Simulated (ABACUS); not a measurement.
Runs of ABACUS 3.10.1 on InAs. It takes space group F-43m (No. 216, cubic). Conventional cell: a = 6.036 Å, b = 6.036 Å, c = 6.036 Å, α = 90.00°, β = 90.00°, γ = 90.00°. Around In (site symmetry -43m) lie 4 As at 2.61 Å. As (site symmetry -43m) is surrounded by 4 In at 2.61 Å. 

```tsv
task	level	potentials or basis	cell	k mesh	cutoff (eV)	radial cutoff of the potentials (pseudo_rcut)	SCF threshold on the density	eigensolver	symmetry key	threshold of the eigensolver	mesh quality	gap on the mesh (eV)	pressure (GPa)	relaxed volume (Å³/atom)
single point	BLYP	PseudoDojo NC SR 0.5 PBE standard, plane waves	as given	6 × 6 × 6	1143	10 bohr	1e-08	dav	1	-	not flagged	none	7.3	-
relaxation of cell and atoms	RPBE	SPMS ONCV 1.0 PBE, plane waves	relaxed	6 × 6 × 6	1143	10 bohr	1e-08	dav	1	-	not flagged	none	0.0	(b)
single point	BLYP	PseudoDojo NC SR 0.5 PBE stringent, DZP LCAO (the cutoffs set its grid)	as given	7 × 7 × 7	1429	10 bohr	1e-07	genelpa	1	-	not flagged	none	8.2	-
relaxation of cell and atoms	BLYP	PseudoDojo NC SR 0.5 PBE standard, plane waves	relaxed	6 × 6 × 6	1143	10 bohr	1e-08	dav	1	-	not flagged	none	0.0	(a)
single point	B86bPBE	unnamed-code NC PBE, plane waves	as given	6 × 6 × 6	1143	10 bohr	1e-08	dav	1	-	not flagged	none	4.8	-
single point	TASK	SG15 ONCV 1.2 PBE, plane waves	as given	5 × 5 × 5	1320	10 bohr	1e-08	dav	1	-	coarse	none	146.4	-
```

Alike in all rows: no spin polarisation; smearing fermi-dirac 0.05 eV.

Fill in the values left out.

(a) 31.07; (b) 31.03.

Caveats: some runs use coarse meshes; the potentials were made for another functional, which shifts forces and pressure; this crystal is a semiconductor, whose small gap the functional closes, so the metal is an error of the method (some runs); the volume moved by +13 % from the deposited cell, more than functionals usually miss (some runs); the atomic orbitals were generated for these runs and aren't a published set (some runs); the basis of atomic orbitals isn't converged, which shifts pressures, moduli and gaps (some runs); the pressure on the cell as given is tens of GPa (some runs).

A k mesh can miss the band edges, and the runs leave out spin-orbit coupling on As, In.

A gap of «none» marks a metal or a gap under the smearing width.

The runs don't all hold the same shells in valence.

Wall times with 2 atoms in the input: BLYP band structure (2 runs), 3.8 to 7.5 s each; B86bPBE band structure, 10 s; RPBE cell relaxation, 15 s; BLYP cell relaxation, 17 s; TASK band structure, 19 s. They ran on 4 MPI ranks of various AMD EPYC and Intel Xeon processors. The times give a sense of scale, and aren't a controlled comparison. The hosts were shared with other jobs, which can slow a run.
